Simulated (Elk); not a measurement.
## Gd₂CCl (R-3m): Kerr rotation and ellipticity

```
Gd C Cl
1.0
     1.84853    1.06725    6.85772
    -1.84853    1.06725    6.85772
     0.00000   -2.13450    6.85772
Gd C Cl
2 1 1
Direct
  0.77051 0.77051 0.77051
  0.22949 0.22949 0.22949
  0.50000 0.50000 0.50000
  0.00000 0.00000 0.00000
```

The source of the geometry is a structure from the Materials Project; atoms and cell stay fixed.

Settings: LDA, 8×8×8 k mesh, Fermi–Dirac smearing of 0.1 eV. Elk is version 11.2.3 with local patches, all-electron APW+lo. Site moments are integrated in spheres about the atoms. Seed fields start moments on Gd1↑, Gd2↑.

Spin–orbit coupling is on, with moments along z. The ground state is converged again, to looser thresholds, on a 12×12×12 mesh, where the moments are read and the optical conductivity of independent particles is summed with a Lorentzian width of 0.4 eV and a Drude term of the same width. θ + iε = −σxy/(σxx √(1 + 4πiσxx/ω)) for light along z, polarised along x, and the spin magnetisation along +z, which has the majority spins' angular momentum along −z.

Site moments (μB): Gd1 6.88, Gd2 6.88, C3 -0.07, Cl4 -0.01. Cell moment 13.94 μB. Orbital moments in the spheres (μB, signed like the spin moments): Gd1 +0.160, Gd2 +0.160, C3 +0.001, Cl4 +0.001.

Question: Where is the Kerr rotation largest under 7 eV, and what does the spectrum look like?

Answer: -0.92° at 0.8 eV.
| ħω (eV) | rotation θ (°) | ellipticity ε (°) | Re σxx (10¹⁵ s⁻¹) | ω Im σxy (10³⁰ s⁻²) |
| --- | --- | --- | --- | --- |
| 0.50 | -0.389 | +0.336 | 1.83 | +0.039 |
| 0.80 | -0.925 | -0.195 | 1.54 | +0.119 |
| 1.10 | -0.254 | -1.013 | 1.44 | +0.128 |
| 1.40 | +0.596 | -0.408 | 1.42 | +0.022 |
| 1.70 | +0.255 | +0.247 | 1.53 | -0.062 |
| 2.00 | -0.186 | +0.179 | 1.68 | -0.044 |
| 2.29 | -0.263 | -0.094 | 1.79 | +0.037 |
| 2.59 | -0.162 | -0.216 | 1.90 | +0.086 |
| 2.89 | -0.076 | -0.288 | 2.07 | +0.140 |
| 3.19 | +0.104 | -0.334 | 2.28 | +0.199 |
| 3.49 | +0.298 | -0.160 | 2.47 | +0.109 |
| 3.79 | +0.243 | +0.073 | 2.68 | -0.066 |
| 4.09 | +0.075 | +0.133 | 2.91 | -0.126 |
| 4.39 | +0.016 | +0.056 | 3.13 | -0.059 |
| 4.69 | +0.041 | +0.075 | 3.31 | -0.091 |
| 4.99 | -0.012 | +0.088 | 3.44 | -0.097 |
| 5.29 | -0.027 | +0.060 | 3.56 | -0.060 |
| 5.59 | +0.006 | +0.061 | 3.62 | -0.078 |
| 5.89 | +0.013 | +0.149 | 3.71 | -0.200 |
| 6.19 | -0.113 | +0.214 | 3.86 | -0.226 |
| 6.49 | -0.233 | +0.161 | 4.02 | -0.071 |
| 6.78 | -0.308 | +0.072 | 4.25 | +0.153 |

Elk makes no search for lower states. An unnamed-code run of the same cell ends with similar spin moments, but no second code checked the orbital moments or the optical spectrum, which moves with the basis, the empty states and the mesh. Without U a semilocal functional puts the f levels too near the Fermi level, which can change moments and the order of magnetic states; site and cell moments are spin moments. With open f shells a run can end in a state that isn't the lowest. Elk adds the coupling by second variation, which makes splittings of heavy p states low. These are results for the start and cell typed. The real compound can order otherwise, in a larger cell, or not at all, since semilocal functionals without spin fluctuations often overstate magnetism; near a collapse of the moment, mesh and smearing move it by tens of per cent.

The Elk run behind this (4 atoms in its input) needed 25 min of wall time on 2 threads of Arm Neoverse V2. Launch command: `OMP_NUM_THREADS=2 elk`. The host was shared with other jobs, which can slow a run.
